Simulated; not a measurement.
# Ta2Se: convergence with xc grid

The system is Ta2Se.

```
Ta Se
1.0
     3.37500    0.00000    0.00000
     0.00000    3.37500    0.00000
     0.00000    0.00000    9.83200
Ta Se
4 2
Cartesian
  0.0382 1.7042 9.0593
  1.7017 0.0010 0.7600
  -0.0334 1.6914 2.3902
  1.6626 0.0277 7.4596
  0.0266 1.6303 6.2566
  1.6686 -0.0347 3.6452
```

The cell isn't the ideal one: atoms moved at random, drawn with an rms of 0.05 Å.

| Property | Result |
| --- | --- |
| Program | unnamed code |
| Task | convergence study |
| Functional | LDA |
| Potentials or basis | SPMS NC |
| Cutoff | 816 eV (not typed: the program's choice for these potentials) |
| k mesh | 6 × 6 × 2 |
| Occupations | methfessel-paxton, width 0.05 eV |
| Spin | no spin polarisation |

These are the settings of the first run; the series varies xc grid, with any setting tied to it.

Hardware: 2 threads of Arm Neoverse V2, on a shared host.

```tsv
xc grid	energy less the tightest run, at zero smearing (meV/atom)	SCF cycles	CPU time (s)	peak memory (GiB)
1	0.00	11	46	0.57
2	0.00	11	46	0.58
3	0.00	11	47	0.6
4	0.00	11	47	0.62
5	0.00	11	52	0.67
```

Against the tightest run, the energy stays within 1 meV/atom from 1 on. The tightest run that finished is the yardstick and may itself not be fully converged.

Spin-orbit coupling is left out, which matters for the levels of Ta.
